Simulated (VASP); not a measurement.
The system is TaSe2.

```
Ta Se
1.0
     3.50985    0.00000    0.00000
    -1.75492    3.03962    0.00000
     0.00000    0.00000    6.59960
Ta Se
1 2
Cartesian
  0.0000 0.0000 0.0000
  0.0000 2.0264 1.6275
  1.7549 1.0132 4.9721
```

The cell is a database's computed one.

* Program: VASP 6.6.1
* Task: relaxation of cell and atoms
* Functional: PBE
* Potentials or basis: VASP PAW PBE potentials, release 54 (Ta, Se)
* Cutoff: 580 eV
* k mesh: 9 × 9 × 4
* Occupations: fermi-dirac, width 0.05 eV
* Spin: no spin polarisation

At the start: pressure 0.9 GPa; volume 23.47 Å³/atom.

**Question.** How do energy, volume and symmetry change on relaxing?

**Answer.** Over 20 steps the energy falls by 3.7 meV/atom and the volume is 24.03 Å³/atom (+2.4 %); space group P-3m1 (No. 164, to 0.05 Å).

Step by step:
| step | energy change (eV) | largest force (eV/Å) | pressure (GPa) | volume (Å³) |
| --- | --- | --- | --- | --- |
| 1 | 0.0000 | 0.2697 | 0.92 | 70.41 |
| 2 | 0.0002 | 0.2922 | -2.02 | 71.79 |
| 3 | -0.0061 | 0.0135 | -0.57 | 71.09 |
| 4 | -0.0095 | 0.0203 | -0.14 | 70.61 |
| 5 | -0.0098 | 0.0214 | 0.04 | 70.41 |
| 6 | -0.0098 | 0.0217 | 0.04 | 70.40 |
| 7 | -0.0098 | 0.0219 | 0.07 | 70.37 |
| 8 | -0.0099 | 0.0318 | 0.02 | 70.44 |
| 9 | -0.0099 | 0.0627 | -0.15 | 70.66 |
| 10 | -0.0100 | 0.0618 | -0.15 | 70.67 |
| 11 | -0.0100 | 0.0587 | -0.14 | 70.70 |
| 12 | -0.0101 | 0.0527 | -0.10 | 70.74 |
| 13 | -0.0103 | 0.0411 | -0.03 | 70.84 |
| 14 | -0.0106 | 0.0166 | 0.11 | 71.03 |
| 15 | -0.0105 | 0.0328 | 0.40 | 71.42 |
| 16 | -0.0106 | 0.0035 | 0.23 | 71.18 |
| 17 | -0.0107 | 0.0026 | 0.17 | 71.34 |
| 18 | -0.0109 | 0.0218 | -0.01 | 71.82 |
| 19 | -0.0109 | 0.0277 | -0.07 | 71.99 |
| 20 | -0.0110 | 0.0129 | -0.01 | 72.09 |

Final structure:
```yaml
crystal:
  lattice:
    - [3.48244, 0.00000, 0.00000]
    - [-1.74122, 3.01588, 0.00000]
    - [0.00000, 0.00000, 6.86404]
  atoms:
    - { symbol: Ta, position: [0.00000, 0.00000, 0.00000] }
    - { symbol: Se, position: [0.33333, 0.66667, 0.24225] }
    - { symbol: Se, position: [0.66667, 0.33333, 0.75775] }
```

Caveat: this functional lacks dispersion, which binds the layers, so the pressure and a relaxed spacing across them are unreliable.

Time and hardware: the PBE cell relaxation behind this (3 atoms in its input) took 3.8 min of wall time on one MPI rank of AMD EPYC 9R45 (Zen 5). Command: `mpirun -np 1 vasp_std > vasp.out`. The host was shared, so the time is rough.
